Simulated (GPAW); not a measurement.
Runs of GPAW 26.7.0 on SiRu. Symmetry: Pm-3m, No. 221, cubic system. Conventional cell: a = 2.916 Å, b = 2.916 Å, c = 2.916 Å, α = 90.00°, β = 90.00°, γ = 90.00°. Around Ru (site symmetry m-3m) lie 8 Si at 2.53 Å. Si (site symmetry m-3m) has 8 Ru at 2.53 Å as nearest neighbours. The cell comes from a database or a generator and needn't be the stable form of this composition.

```tsv
task	level	potentials or basis	U	smearing	gap on the mesh (eV)	pressure (GPa)
electron localisation function	PBEsol+D4+U	PAW data sets generated in the run's folder for this functional, pw	Ru d U = 1 eV	fermi-dirac 0.02 eV	none	-5.7
single point	PBE	GPAW PAW data sets (gpaw-data 1.2.1), pw	-	gaussian 0.02 eV	none	(a)
single point	LDA	the program's PAW data sets (release 1.2.1) made for this functional, pw	-	gaussian 0.02 eV	none	-5.3
single point	LDA	the program's PAW data sets (release 1.2.1) made for this functional, pw	-	gaussian 0.05 eV	none	-5.3
```

Alike in all rows: no spin polarisation; cell as given; k mesh 9 × 9 × 9; cutoff (eV) 600.

**Question.** Estimate the missing entries.

**Answer.** (a) 6.9.

Caveats: U without spin polarisation on a metal has little footing (some runs); pairwise dispersion overbinds metals, which lowers pressure and volume (some runs); the U is typed as a test and isn't derived for this compound (some runs).

A k mesh can miss the band edges, and the runs leave out spin-orbit coupling on Ru.

A gap of «none» marks a metal or a gap under the smearing width.

Run times: 4 timed runs behind this (inputs of 2 atoms) took 13 to 19 s of wall time each, on one thread of Arm Neoverse V1. Among them: LDA single point (2 runs), 13 s each; PBE single point, 14 s. Each time covers all that its run computed. The hosts were shared with other jobs.
